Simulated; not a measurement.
## NbW under changes of volume

One of the cells (16.911 Å³/atom); the others are scaled copies at fixed shape and fractional positions:

```
CELL_PARAMETERS angstrom
1.61743 -2.27363 0.00000
1.61743 2.27363 0.00000
0.00000 0.00000 4.59849
ATOMIC_POSITIONS crystal
W 0.50000 0.50000 0.50000
Nb 0.00000 0.00000 0.00000
```

The cell comes from a database or a generator and needn't be the stable form of this composition.

| Item | Value |
| --- | --- |
| Program | unnamed code |
| Functional | PBEsol |
| Potentials or basis | built-in PAW |
| Cutoff | 420 eV (not typed: the program's choice for these potentials) |
| k mesh | 10 × 10 × 6 |
| Occupations | fermi-dirac, width 0.05 eV |
| Spin | no spin polarisation |

```tsv
volume (Å³/atom)	energy over the lowest point (meV/atom)	pressure (GPa)
15.896	13.46	8.9
16.234	0.90	3.1
16.572	0.00	-2.1
16.911	9.57	-6.8
17.249	28.53	-11.0
17.587	?	?
17.925	90.92	-18.2
```

**Question.** What does the run at 17.587 Å³/atom give?

**Answer.** Energy over the lowest point 55.93 meV/atom; pressure -14.8 GPa.

Worked out: A Birch-Murnaghan fit of order 3 (a polynomial in V^(-2/3)) to the other rows has its minimum at 16.43 Å³/atom with B0 = V·E''(V) = 252 GPa and B' = 4.2 at fixed shape and positions, which overstates the stiffness. It gives 55.93 meV/atom at 17.587 Å³/atom, against the run's 55.93, and -dE/dV = -14.9 GPa, against -14.8.

Energies are extrapolated to zero smearing.

Caveats: the PAW data sets come from PBE, with cores solved anew for the run's functional, which leaves a small shift of forces and pressure.

Time and hardware: 7 timed runs behind this (PBEsol single point; inputs of 2 atoms) needed 2.9 to 4.7 s of wall time each (median 4.1 s), on one thread of Intel Xeon at 2.3 GHz. Launch command: `dft run input.yaml --threads 1 --pin off --max-ram 3584MiB --backend cpu --events-out ev --progress --plain --runs-dir out`. The hosts were shared with other jobs. The program was a development build.
